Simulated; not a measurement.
**B2W: equation of state with LDA**

Crystal: B2W.

```
W B
1.0
     3.02000    0.00000    0.00000
    -1.51000    2.61540    0.00000
     0.00000    0.00000    3.05000
W B
1 2
Direct
  0.00000 0.00000 0.00000
  0.66667 0.33333 0.50000
  0.33333 0.66667 0.50000
```

```json
{
 "Program": "unnamed code",
 "Task": "equation of state",
 "Functional": "LDA",
 "Potentials or basis": "all-electron LAPW, scalar-relativistic",
 "Basis error allowed": "0.002 eV/atom",
 "k mesh": "10 × 10 × 9",
 "Occupations": "fermi-dirac, width 0.05 eV",
 "Spin": "no spin polarisation"
}
```

```
Equilibrium volume                        : 8.48 Å³/atom (rough: see the caveat)
Bulk modulus at fixed shape and positions : 360 GPa (rough)
```

Energy against volume, from the lowest point:
```
volume (Å³/atom)  energy (meV/atom)
           7.548             140.74
           7.709              93.22
           7.870              56.57
           8.030              29.79
           8.191              11.97
           8.351               2.29
           8.512               0.00
```

All runs of the series together: 2.2 min on 2 threads of Intel(R) Xeon(R) Processor @ 2.50GHz (Skylake/Cascade Lake), on a shared host.

Caveat: the minimum lies near or beyond the end of the volumes run; the cell was scaled at fixed shape and fractional positions, which overstates the stiffness of a crystal with free parameters, most of all of layers and chains. The run has no spin-orbit coupling, so splittings on W are missing.
